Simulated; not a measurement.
GaP (P6_3mc) from a database of computed structures (r2SCAN geometry), in the program:

```xyz
4
Lattice="3.8421 0.0000 0.0000 -1.9211 3.3274 0.0000 0.0000 0.0000 6.3370" Properties=species:S:1:pos:R:3 pbc="T T T"
Ga    1.9211    1.1091    3.1691
Ga    0.0000    2.2182    0.0006
P     1.9211    1.1091    5.5379
P     0.0000    2.2182    2.3695
```

G0W0@r2SCAN with 304 empty bands, a screening cutoff of 140 eV and a 6×6×2 mesh (PAW, contour deformation) gives 2.278 eV over the mesh points, from an r2SCAN gap of 1.740 eV; it sums over 322 bands with 313 plane waves in the screening and a wave cutoff of 500 eV. No extrapolation in bands, cutoff or mesh was made for G0W0. Spin-unpolarised throughout; all numbers are computed.

Question: Estimate the gap with mesh 6×6×4, empty bands 131, screening cutoff 80 eV.

Answer: 2.199 eV (-0.079 eV), from a Kohn-Sham gap of 1.738 eV.

Question: Estimate the gap with frequency model Godby-Needs pole.

Answer: 2.252 eV (-0.026 eV), from a Kohn-Sham gap of 1.740 eV.

With a shallow d shell on the cation, G0W0 converges slowly in bands and cutoff, so these values are in doubt.

Timing: 3 timed runs behind this (inputs of 4 atoms) took 2.1 to 4.5 min of wall time each, on 2 threads of Arm Neoverse V2. Launch command: `dft run input.yaml --threads 2 --pin off --max-ram 3686MiB --backend cpu --events-out ev --progress --plain --runs-dir out`. The hosts were shared with other jobs. The program was a development build.
